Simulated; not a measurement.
# Local coordination and C_Q of 14N

The numbers come from a DFT calculation (PBE, plane waves and PAW, scalar-relativistic, 420 eV cutoff). Q = 20.44 mb (Pyykkö 2018), I = 1. The cells come from the COD and the Materials Project (computed, not necessarily observed phases), with the atoms as given or relaxed (PBE, cell held). Calculated pressures reach 4 GPa in size and forces 0.3 eV/Å in them. Spin–orbit coupling is left out. At most two sites a crystal are listed; metals, magnetic cells and gradients under 0.03 × 10²¹ V/m² (0.12 where the gap is under 1 eV) that symmetry doesn't force to zero are left out, and those under about 0.1 are uncertain even in sign.

```csv
crystal,space group,first shell of N,C_Q (MHz),η
SrH4N2,I4_1/amd,"2 H at 1.02 Å, angle 103°; also 3 Sr at 2.62–2.74 Å",?,?
K2LiH6N3,P4_2/m,"2 H at 1.03 Å, 1 Li at 2.05 Å; also 1 Li at 2.45 Å, 3 K at 2.92–3.26 Å",-3.53,0.86
K2LiH6N3,P4_2/m,"2 H at 1.03 Å, 1 Li at 2.13 Å; also 4 K at 2.84–3.19 Å",-3.81,0.77
Si3N4,P31c,3 Si at 1.73 Å,-1.89,0.00
Si3N4,P31c,3 Si at 1.74–1.75 Å,-2.26,0.12
H8NF5,I4_1/a,4 H at 1.02 Å,?,?
LiBH7N,Pnma,"3 H at 1.02–1.03 Å, 1 Li at 2.07 Å",-3.53,0.04
SnH8N2Cl6,Fm-3m,4 H at 1.03 Å,0,–
Zr7N4O8,P-1,4 Zr at 2.12–2.26 Å,-0.560,0.80
Zr7N4O8,P-1,4 Zr at 2.08–2.31 Å,0.588,0.59
Al5C3N,P6_3/mmc,5 Al at 1.89–2.09 Å,?,?
```

Problem. Estimate the withheld values.

Solution. SrH4N2 (2 H at 1.02 Å, angle 103°; also 3 Sr at 2.62–2.74 Å): C_Q = -3.59 MHz, η = 0.82; H8NF5 (4 H at 1.02 Å): C_Q = -0.044 MHz, η = 0.00; Al5C3N (5 Al at 1.89–2.09 Å): C_Q = -0.361 MHz, η = 0.00.

By the number of first neighbours, |C_Q| spans 1.9 to 3.8 MHz with 3, 0 to 3.5 MHz with 4.

Time and hardware: 8 timed runs behind this (inputs of 14 to 48 atoms) took 15 s to 3.2 min of wall time each (median 1.7 min), on one thread of Arm Neoverse V1. Launch command: `dft run input.yaml --threads 1 --pin off --max-ram 2560MiB --backend cpu --events-out ev --progress --plain --runs-dir out`. The hosts were shared, so the times are rough. The program was a development build.
